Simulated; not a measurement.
**BaCrO₄: 53Cr NMR of the central transition**

Cell: a computed structure from the Materials Project (it need not be an observed phase), atoms as given.

Space group P2_12_12_1 (No. 19); a = 6.5006, b = 7.1094, c = 7.9255 Å.

```csv
site,Wyckoff,site symmetry,x,y,z
Ba,4a,1,0.7773,0.4093,0.8595
Cr,4a,1,0.7495,0.9120,0.8953
O9,4a,1,0.7157,0.7647,0.0519
O13,4a,1,0.7992,0.7894,0.7253
O17,4a,1,0.4449,0.4454,0.0703
O21,4a,1,0.5414,0.0433,0.8667
```

One atom of each set is listed.

All values are calculated (DFT, r2SCAN, plane waves and PAW, scalar-relativistic, 500 eV cutoff, Γ-centred 4×3×3 k-points, Fermi–Dirac smearing 0.02 eV), not measured.

53Cr has I = 3/2 and Q = -150.0 mb (Pyykkö 2018); at 21.1 T its Larmor frequency is ν₀ = 50.9 MHz. Only the quadrupole interaction is simulated: positions count from each site's isotropic chemical shift, and J coupling is left out, as are shift anisotropy and dipolar coupling, which fast spinning averages.

Task: Simulate the second-order pattern (fast magic-angle spinning, Gaussian broadening 0.6 kHz) of site Cr (4 O at 1.64–1.66 Å).

Result: The calculation gives C_Q = 3.18 MHz and η = 0.65, so ν_Q = 1.59 MHz and the centre of gravity lies at -112 ppm (-5.67 kHz).

```json
{"offset (kHz)": "-14.05", "height": "0"}
{"offset (kHz)": "-13.67", "height": "1"}
{"offset (kHz)": "-13.30", "height": "4"}
{"offset (kHz)": "-12.92", "height": "8"}
{"offset (kHz)": "-12.55", "height": "9"}
{"offset (kHz)": "-12.17", "height": "9"}
{"offset (kHz)": "-11.79", "height": "10"}
{"offset (kHz)": "-11.42", "height": "15"}
{"offset (kHz)": "-11.04", "height": "22"}
{"offset (kHz)": "-10.66", "height": "25"}
{"offset (kHz)": "-10.29", "height": "26"}
{"offset (kHz)": "-9.91", "height": "27"}
{"offset (kHz)": "-9.53", "height": "29"}
{"offset (kHz)": "-9.16", "height": "30"}
{"offset (kHz)": "-8.78", "height": "32"}
{"offset (kHz)": "-8.40", "height": "35"}
{"offset (kHz)": "-8.03", "height": "39"}
{"offset (kHz)": "-7.65", "height": "51"}
{"offset (kHz)": "-7.27", "height": "86"}
{"offset (kHz)": "-6.90", "height": "100"}
{"offset (kHz)": "-6.52", "height": "84"}
{"offset (kHz)": "-6.14", "height": "76"}
{"offset (kHz)": "-5.77", "height": "75"}
{"offset (kHz)": "-5.39", "height": "80"}
{"offset (kHz)": "-5.02", "height": "90"}
{"offset (kHz)": "-4.64", "height": "87"}
{"offset (kHz)": "-4.26", "height": "71"}
{"offset (kHz)": "-3.89", "height": "61"}
{"offset (kHz)": "-3.51", "height": "55"}
{"offset (kHz)": "-3.13", "height": "51"}
{"offset (kHz)": "-2.76", "height": "47"}
{"offset (kHz)": "-2.38", "height": "44"}
{"offset (kHz)": "-2.00", "height": "42"}
{"offset (kHz)": "-1.63", "height": "40"}
{"offset (kHz)": "-1.25", "height": "38"}
{"offset (kHz)": "-0.87", "height": "36"}
{"offset (kHz)": "-0.50", "height": "30"}
{"offset (kHz)": "-0.12", "height": "13"}
{"offset (kHz)": "0.26", "height": "2"}
{"offset (kHz)": "0.63", "height": "0"}
```

The largest force is 0.3 eV/Å, so the atoms aren't at the calculated equilibrium and relaxing them would move these values.

The run behind this (24 atoms in its input) needed 3.5 min on one thread of Arm Neoverse V1. Command: `dft run input.yaml --threads 1 --pin off --max-ram 2560MiB --backend cpu --events-out ev --progress --plain --runs-dir out`. The host was shared, and the program was a development build.
